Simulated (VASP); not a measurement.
# TiO (P1) in VASP: convergence with empty bands

Aim: find how far empty bands must go before the results for TiO settle, at PBEsol. This setting moves, with any that are tied to it; all else stays.

All numbers are computed with VASP 6.6.1; they aren't measurements. Logs are shortened: lines on timing, memory, paths and dates and some standing lists are left out, and cuts for length are marked.

## (1) The cell of the first run

The typed cell holds 2 atoms: a = 3.031 Å, b = 3.031 Å, c = 3.238 Å, α = 90.00°, β = 90.00°, γ = 120.00°.

The cell isn't the ideal one: atoms moved at random, drawn with an rms of 0.02 Å.

## (2) With empty bands 1

Contents of INCAR:

```
PREC     = Accurate       # precision mode
ENCUT    = 400            # plane-wave cutoff, eV
EDIFF    = 1E-7           # SCF threshold, eV
ISMEAR   = 0              # smearing method
SIGMA    = 0.02           # smearing width, eV
LREAL    = F              # projectors in reciprocal space
LASPH    = T              # aspherical terms in the spheres
NELM     = 100            # most SCF steps
ALGO     = Normal         # electronic algorithm
ISIF     = 2              # what is computed and relaxed
LWAVE    = F              # write WAVECAR
LCHARG   = F              # write CHGCAR
GGA      = PS             # functional
NBANDS   = 10             # bands
```

Contents of KPOINTS:

```
Automatic mesh
0
Gamma
  7 7 6
```

Contents of POSCAR:

```
TiO
1.0
    3.0310000000      0.0000000000      0.0000000000
   -1.5155000000      2.6249229989      0.0000000000
    0.0000000000      0.0000000000      3.2377000000
Ti O
1 1
Direct
    0.6675160000      0.3300310000      0.0015980000
    0.0013550000      0.0024680000      0.5011190000
```

Potentials or basis: VASP PAW PBE potentials, release 64 (Ti_sv, O_s).

Run with:

```console
$ cat potpaw_PBE.64/Ti_sv/POTCAR potpaw_PBE.64/O_s/POTCAR > POTCAR
$ mpirun -np 1 vasp_std > vasp.out
```

Wall time 26 s (1 thread of Intel Xeon 6975P-C (Granite Rapids), shared host); peak memory 0.15 GiB.

Results:

* Free energy: -17.5464 eV
* Pressure: -40.5 GPa
* Largest force: 0.017 eV/Å
* Band gap on the k mesh: 0.05 eV, direct

## (3) With empty bands 2

Changes to INCAR since step 2:

```diff
@@ -13,2 +13,2 @@
 GGA      = PS             # functional
-NBANDS   = 10             # bands
+NBANDS   = 11             # bands
```

KPOINTS is that of step 2.

POSCAR is that of step 2.

Potentials or basis: VASP PAW PBE potentials, release 64 (Ti_sv, O_s).

Run with:

```console
$ cat potpaw_PBE.64/Ti_sv/POTCAR potpaw_PBE.64/O_s/POTCAR > POTCAR
$ mpirun -np 1 vasp_std > vasp.out
```

Run time: 25 s. Hardware: 1 thread of Intel Xeon 6975P-C (Granite Rapids), shared host; peak memory 0.15 GiB.

Results:

```yaml
Free_energy: -17.5464 eV
Pressure: -40.5 GPa
Largest_force: 0.017 eV/Å
Band_gap_on_the_k_mesh: 0.05 eV, direct
```

## (4) With empty bands 3

Changes to INCAR since step 3:

```diff
@@ -13,2 +13,2 @@
 GGA      = PS             # functional
-NBANDS   = 11             # bands
+NBANDS   = 12             # bands
```

KPOINTS is that of step 3.

POSCAR is that of step 3.

Run with:

```console
$ cat potpaw_PBE.64/Ti_sv/POTCAR potpaw_PBE.64/O_s/POTCAR > POTCAR
$ mpirun -np 1 vasp_std > vasp.out
```

It took 14 s on 1 thread of Intel Xeon 6975P-C (Granite Rapids), shared host; peak memory 0.15 GiB.

What came out:

| Property | Result |
| --- | --- |
| Free energy | -17.5464 eV |
| Pressure | -40.5 GPa |
| Largest force | 0.017 eV/Å |
| Band gap on the k mesh | 0.05 eV, direct |

## (5) With empty bands 4

Changes to INCAR since step 4:

```diff
@@ -13,2 +13,2 @@
 GGA      = PS             # functional
-NBANDS   = 12             # bands
+NBANDS   = 13             # bands
```

KPOINTS is that of step 4.

POSCAR is that of step 4.

Run with:

```console
$ cat potpaw_PBE.64/Ti_sv/POTCAR potpaw_PBE.64/O_s/POTCAR > POTCAR
$ mpirun -np 1 vasp_std > vasp.out
```

Wall time 17 s (1 thread of Intel Xeon 6975P-C (Granite Rapids), shared host); peak memory 0.15 GiB.

Results:

```yaml
Free_energy: -17.5464 eV
Pressure: -40.5 GPa
Largest_force: 0.017 eV/Å
Band_gap_on_the_k_mesh: 0.05 eV, direct
```

## (6) With empty bands 6

Changes to INCAR since step 5:

```diff
@@ -13,2 +13,2 @@
 GGA      = PS             # functional
-NBANDS   = 13             # bands
+NBANDS   = 15             # bands
```

KPOINTS is that of step 5.

POSCAR is that of step 5.

Potentials or basis: VASP PAW PBE potentials, release 64 (Ti_sv, O_s).

Run with:

```console
$ cat potpaw_PBE.64/Ti_sv/POTCAR potpaw_PBE.64/O_s/POTCAR > POTCAR
$ mpirun -np 1 vasp_std > vasp.out
```

Wall time 20 s (1 thread of Intel Xeon 6975P-C (Granite Rapids), shared host); peak memory 0.15 GiB.

What came out:

| Property | Result |
| --- | --- |
| Free energy | -17.5464 eV |
| Pressure | -40.5 GPa |
| Largest force | 0.017 eV/Å |
| Band gap on the k mesh | 0.05 eV, direct |

## (7) With empty bands 10

Changes to INCAR since step 6:

```diff
@@ -13,2 +13,2 @@
 GGA      = PS             # functional
-NBANDS   = 15             # bands
+NBANDS   = 19             # bands
```

KPOINTS is that of step 6.

POSCAR is that of step 6.

Run with:

```console
$ cat potpaw_PBE.64/Ti_sv/POTCAR potpaw_PBE.64/O_s/POTCAR > POTCAR
$ mpirun -np 1 vasp_std > vasp.out
```

Wall time 25 s (1 thread of Intel Xeon 6975P-C (Granite Rapids), shared host); peak memory 0.16 GiB.

Results:

- Free energy: -17.5464 eV
- Pressure: -40.5 GPa
- Largest force: 0.017 eV/Å
- Band gap on the k mesh: 0.05 eV, direct

## (8) With empty bands 16

Changes to INCAR since step 7:

```diff
@@ -13,2 +13,2 @@
 GGA      = PS             # functional
-NBANDS   = 19             # bands
+NBANDS   = 25             # bands
```

KPOINTS is that of step 7.

POSCAR is that of step 7.

Potentials or basis: VASP PAW PBE potentials, release 64 (Ti_sv, O_s).

Run with:

```console
$ cat potpaw_PBE.64/Ti_sv/POTCAR potpaw_PBE.64/O_s/POTCAR > POTCAR
$ mpirun -np 1 vasp_std > vasp.out
```

OUTCAR:

```text
PREC = Accurate
   ENCUT = 400
   EDIFF = 1E-7
   ISMEAR = 0
   LREAL = F
   LASPH = T
   NELM = 100
   ISIF = 2
   GGA = PS

 ion  position               nearest neighbor table
   1  0.668  0.330  0.002-   2 2.37   2 2.37   2 2.38   2 2.38   2 2.39   2 2.40
   2  0.001  0.002  0.501-   1 2.37   1 2.37   1 2.38   1 2.38   1 2.39   1 2.40

  LATTYP: Found a hexagonal cell.
 ALAT       =     3.0310000000
 C/A-ratio  =     1.0681953151

  Lattice vectors:

 A1 = (   3.0310000000,   0.0000000000,   0.0000000000)
 A2 = (  -1.5155000000,   2.6249229989,   0.0000000000)
 A3 = (   0.0000000000,   0.0000000000,   3.2377000000)

Analysis of symmetry for initial positions (statically):
=====================================================================
 Subroutine PRICEL returns:
 Original cell was already a primitive cell.

 Routine SETGRP: Setting up the symmetry group for a
 hexagonal supercell.

 Subroutine GETGRP returns: Found  1 space group operations
 (whereof  1 operations were pure point group operations)
 out of a pool of 24 trial point group operations.

The static configuration has the point symmetry C_1 .

Analysis of symmetry for dynamics (positions and initial velocities):
=====================================================================
 Subroutine PRICEL returns:
 Original cell was already a primitive cell.

 Routine SETGRP: Setting up the symmetry group for a
 hexagonal supercell.

 Subroutine GETGRP returns: Found  1 space group operations
 (whereof  1 operations were pure point group operations)
 out of a pool of 24 trial point group operations.

The dynamic configuration has the point symmetry C_1 .

 Subroutine INISYM returns: Found  1 space group operations
 (whereof  1 operations are pure point group operations),
 and found     1 'primitive' translations

----------------------------------------------------------------------------------------

                                     Primitive cell

  volume of cell :      25.7596

  direct lattice vectors                    reciprocal lattice vectors
     3.031000000  0.000000000  0.000000000     0.329924117  0.190481778  0.000000000
    -1.515500000  2.624922999  0.000000000     0.000000000  0.380963556  0.000000000
     0.000000000  0.000000000  3.237700000     0.000000000  0.000000000  0.308861229

  length of vectors
     3.031000000  3.031000000  3.237700000     0.380963556  0.380963556  0.308861229

  position of ions in fractional coordinates (direct lattice)
     0.667516000  0.330031000  0.001598000
     0.001355000  0.002468000  0.501119000
[... 68 lines left out ...]
   PREC   = accura    normal or accurate (medium, high low for compatibility)
   ISTART =      0    job   : 0-new  1-cont  2-samecut
   ICHARG =      2    charge: 1-file 2-atom 10-const
   ISPIN  =      1    spin polarized calculation?
   LNONCOLLINEAR =      F non collinear calculations
   LSORBIT =      F    spin-orbit coupling
   LASPH  =      T    aspherical Exc in radial PAW
   ENCUT  =  400.0 eV  29.40 Ry    5.42 a.u.   4.94  4.94  5.28*2*pi/ulx,y,z
   NELM   =    100;   NELMIN=  2; NELMDL= -5     # of ELM steps
   EDIFF  = 0.1E-06   stopping-criterion for ELM
   LREAL  =      F    real-space projection
   EDIFFG = 0.1E-05   stopping-criterion for IOM
   NSW    =      0    number of steps for IOM
   IBRION =     -1    ionic relax: 0-MD 1-quasi-New 2-CG
   NFREE  =      0    steps in history (QN), initial steepest desc. (CG)
   ISIF   =      2    stress and relaxation
   ISYM   =      2    0-nonsym 1-usesym 2-fastsym
   POTIM  = 0.5000    time-step for ionic-motion
   TEBEG  =    0.0;   TEEND  =   0.0 temperature during run
   PSTRESS=    0.0 pullay stress
   NELECT =      18.0000    total number of electrons
   NUPDOWN=      -1.0000    fix difference up-down
   EMIN   =  10.00;   EMAX   =-10.00  energy-range for DOS
   EFERMI =   0.00;   METHOD = LEGACY
   ISMEAR =     0;   SIGMA  =   0.02  broadening in eV -4-tet -1-fermi 0-gaus
   EFERMI_NEDOS =   21; number of points for ismear=-14 and -15
   IALGO  =     38    algorithm
   IMIX   =      4    mixing-type and parameters
     AMIX     =   0.40;   BMIX     =  1.00
     AMIX_MAG =   1.60;   BMIX_MAG =  1.00
  volume/ion in A,a.u.               =      12.88        86.92
  Fermi-wavevector in a.u.,A,eV,Ry     =   1.452734  2.745268 28.714208  2.110435
  Thomas-Fermi vector in A             =   2.570081
   LORBIT       =      0    0 simple, 1 ext, 2 COOP (PROOUT), +10 PAW based schemes
   GGA     = PS    functional components
   LHFCALC =     F    Hartree Fock is set to
   AEXX    =    0.0000 exact exchange contribution
   IVDW    =     0    specifies the selected vdW correction
   LEPSILON=     F    determine dielectric tensor
   LRPA    =     F    only Hartree local field effects (RPA)
 non-spin polarized calculation
 Gauss-broadening in eV      SIGMA  =   0.02
  energy-cutoff  :      400.00
  volume of cell :       25.76
 maximum number of plane-waves:       482
   NGX =  9   NGY =  9   NGZ = 11

 number of electron      18.0000009 magnetization

 Free energy of the ion-electron system (eV)
  ---------------------------------------------------
  ext. energy  EPLUGINS =         0.00000000
  ---------------------------------------------------
  free energy    TOTEN  =       -17.54639323 eV

  energy without entropy =      -17.54637296  energy(sigma->0) =      -17.54638309

 E-fermi :   7.7195     XC(G=0): -11.5528

 val. band max:        7.6963490934   @ k =   0.0000   0.0000   0.5000
 cond. band min:       7.7427409841   @ k =   0.0000   0.0000   0.5000
 fundamental gap:      0.0463918907
 Fermi energy:         7.7194891043

 k-point     1 :       0.0000    0.0000    0.0000
  band No.  band energies     occupation
      1     -50.1269      2.00000
      2     -26.5343      2.00000
      3     -26.1995      2.00000
      4     -26.1968      2.00000
      5     -11.9081      2.00000
      6       3.1989      2.00000
[... 565 lines left out ...]
     20      26.4953      0.00000
     21      28.1410      0.00000

 [... further k-points ...]

 [bands above 21 left out]

------------------------ aborting loop because EDIFF is reached ----------------------------------------

  FORCE on cell =-STRESS in cart. coord.  units (eV):
  Direction    XX          YY          ZZ          XY          YZ          ZX
  --------------------------------------------------------------------------------------
  -------------------------------------------------------------------------------------
  Total       -5.5223845     -5.3703957     -8.6414064      0.0262115     -0.0003262      0.0001305
  in kB     -343.4773604   -334.0240665   -537.4720741      1.6302849     -0.0202915      0.0081140
  external PRESSURE =    -404.9911670 kB  Pullay stress =       0.0000000 kB

 VOLUME and BASIS-vectors are now :
 -----------------------------------------------------------------------------
  energy-cutoff  :      400.00
  volume of cell :       25.76
      direct lattice vectors                 reciprocal lattice vectors
     3.031000000  0.000000000  0.000000000     0.329924117  0.190481778  0.000000000
    -1.515500000  2.624922999  0.000000000     0.000000000  0.380963556  0.000000000
     0.000000000  0.000000000  3.237700000     0.000000000  0.000000000  0.308861229

 POSITION                                       TOTAL-FORCE (eV/Angst)
 -----------------------------------------------------------------------------------
      1.52308      0.86631      0.00517        -0.007489      0.015006      0.000921
      0.00037      0.00648      1.62247         0.007489     -0.015006     -0.000921
 -----------------------------------------------------------------------------------
    total drift:                               -0.000314      0.000111     -0.000088

  FREE ENERGIE OF THE ION-ELECTRON SYSTEM (eV)
  ---------------------------------------------------
  free  energy   TOTEN  =       -17.5463932282 eV

  energy  without entropy=      -17.5463729608  energy(sigma->0) =      -17.54638309
```

OSZICAR:

```text
N       E                     dE             d eps       ncg     rms          rms(c)
DAV:   1     0.154931060750E+03    0.15493E+03   -0.70509E+03  7456   0.728E+02
DAV:   2    -0.920393015241E+01   -0.16413E+03   -0.15478E+03  7811   0.245E+02
DAV:   3    -0.208137295300E+02   -0.11610E+02   -0.11373E+02 10764   0.620E+01
DAV:   4    -0.211110081339E+02   -0.29728E+00   -0.29712E+00  8410   0.897E+00
DAV:   5    -0.211141880335E+02   -0.31799E-02   -0.31798E-02  8803   0.841E-01    0.141E+01
DAV:   6    -0.181751997096E+02    0.29390E+01   -0.98995E+00  9324   0.288E+01    0.190E+01
DAV:   7    -0.176062869306E+02    0.56891E+00   -0.97501E-01  8598   0.102E+01    0.650E+00
DAV:   8    -0.175736957185E+02    0.32591E-01   -0.23514E-01  9909   0.381E+00    0.230E+00
DAV:   9    -0.175486974399E+02    0.24998E-01   -0.10446E-01  8336   0.316E+00    0.540E-01
DAV:  10    -0.175463848146E+02    0.23126E-02   -0.37309E-03  8130   0.543E-01    0.186E-01
DAV:  11    -0.175463809969E+02    0.38177E-05   -0.63240E-04 10264   0.157E-01    0.910E-02
DAV:  12    -0.175463931701E+02   -0.12173E-04   -0.56429E-05  7725   0.435E-02    0.203E-02
DAV:  13    -0.175463933126E+02   -0.14250E-06   -0.34377E-06  8853   0.137E-02    0.202E-02
DAV:  14    -0.175463932282E+02    0.84364E-07   -0.65072E-07  8394   0.550E-03
   1 F= -.17546393E+02 E0= -.17546383E+02  d E =-.202674E-04
```

Wall time 25 s (1 thread of Intel Xeon 6975P-C (Granite Rapids), shared host); peak memory 0.16 GiB.

Results:

| Property | Result |
| --- | --- |
| Free energy | -17.5464 eV |
| Pressure | -40.5 GPa |
| Largest force | 0.017 eV/Å |
| Band gap on the k mesh | 0.05 eV, direct |

## (9) Summary

```tsv
empty bands	energy less the tightest run, at zero smearing (meV/atom)	pressure (GPa)	SCF cycles	CPU time (s)	peak memory (GiB)
1	0.00	-40.48	43	26	0.15
2	0.00	-40.48	14	24	0.15
3	0.00	-40.49	15	14	0.15
4	0.00	-40.52	14	16	0.15
6	0.00	-40.49	16	19	0.15
10	0.00	-40.49	14	24	0.16
16	0.00	-40.50	14	24	0.16
```

Against the tightest run, the energy stays within 1 meV/atom from 1 on; the pressure stays within 0.1 GPa from 1 on. The tightest run that finished is the yardstick and may itself not be fully converged.

Caveats: the cell as given lies far from equilibrium; the potentials were made for another functional, which shifts forces and pressure; an odd mesh through Γ misses points on the zone boundary, where band edges often lie.
